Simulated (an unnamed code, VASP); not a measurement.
**Two plane-wave programs on TiH**

```
CELL_PARAMETERS angstrom
2.87758 0.00000 0.00000
-1.43879 2.49206 0.00000
0.00000 0.00000 5.26329
ATOMIC_POSITIONS crystal
Ti 0.99313 0.00195 0.50608
Ti 0.00090 0.99614 0.99773
H 0.32400 0.65338 0.25191
H 0.65051 0.34661 0.75845
```

Change from the starting cell: atoms moved at random, drawn with an rms of 0.05 Å.

Alike in both runs: task single point; functional PBE; k mesh 11 × 11 × 5; occupations fermi-dirac, width 0.05 eV; no spin polarisation.

```csv
,VASP,unnamed code
version,VASP 6.6.1,unnamed code
potentials or method,"VASP PAW PBE potentials, release 64 (Ti_sv, H)",unnamed-code PAW
plane-wave cutoff (eV),520,420
valence electrons in the cell,26,26
```

VASP gave:

```
gap on the k mesh at the Fermi level (eV)       : none
pressure (GPa)                                  : -0.2
largest component of the traceless stress (GPa) : 1.77
rms of the force components (eV/Å)              : 0.209
```

Task: What did the unnamed code give for the same quantities?

Result: gap on the k mesh at the Fermi level (eV): none; pressure (GPa): 0.0; largest component of the traceless stress (GPa): 1.70; rms of the force components (eV/Å): 0.208.

Atom by atom the forces differ by 0.001 eV/Å (rms over components). A gap of «none» marks a metal or a gap that the smearing closes.

Time and hardware:

|  | VASP | unnamed code |
| --- | --- | --- |
| wall time | not given | 14 s |
| run on | 1 core | 2 threads |
| processor | Intel Xeon Platinum 8259CL (Skylake/Cascade Lake) | Intel Xeon at 2.5 GHz (Skylake/Cascade Lake) |
| launch command | `mpirun -np 1 vasp_std > vasp.out` | `dft run input.yaml --threads 2 --pin off --max-ram 5120MiB --backend cpu --events-out ev --progress --plain --runs-dir out` |

Each time is that of a single run on a shared host, so it is rough. A time includes anything else that the run computed. The unnamed code was a development build. These times show the scale of the cost.
